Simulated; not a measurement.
# Swapping elements in the structure of Te₂Ru

All numbers below come from DFT LDA, scalar-relativistic, plane waves, PAW. Settings: 420 eV cutoff, 8×6×10 k-mesh, Gaussian smearing of 0.02 eV, no spin polarisation.

Starting point, cell and atoms relaxed:

```
Te Ru
1.0
     5.23493    0.00000    0.00000
     0.00000    6.34709    0.00000
     0.00000    0.00000    3.99240
Te Ru
4 2
Direct
  0.22193 0.36574 0.00000
  0.77807 0.63426 0.00000
  0.72193 0.13426 0.50000
  0.27807 0.86574 0.50000
  0.00000 0.00000 0.00000
  0.50000 0.50000 0.50000
```

Each substitution replaces an element on all its sites; cell and atoms are then relaxed within the symmetry of the start. The crystals needn't be the stable forms of their compositions. Mesh and smearing follow each crystal's size and gap, and all runs are without spin polarisation. Gaps are Kohn–Sham gaps over the whole zone.

Spin-orbit coupling is left out, which matters for the bands and energies of heavy elements.

Q: Rank these by volume per atom, smallest first.
A. MoI2 (Ru→Mo, Te→I)
B. HfTe2 (Ru→Hf)
C. Te2Ru (the start)
D. SiTe2 (Ru→Si)

A: C (22.11 Å³), D (25.49 Å³), A (26.26 Å³), B (28.59 Å³).

Run times: 4 of the runs behind this (LDA cell relaxation; inputs of 6 atoms) took 2.7 to 5.8 min of wall time each, on one thread of Arm Neoverse V2. Launch command: `dft run input.yaml --threads 1 --pin off --max-ram 2560MiB --backend cpu --events-out ev --progress --plain --runs-dir out`. The hosts were shared, so the times are rough. The program was a development build.
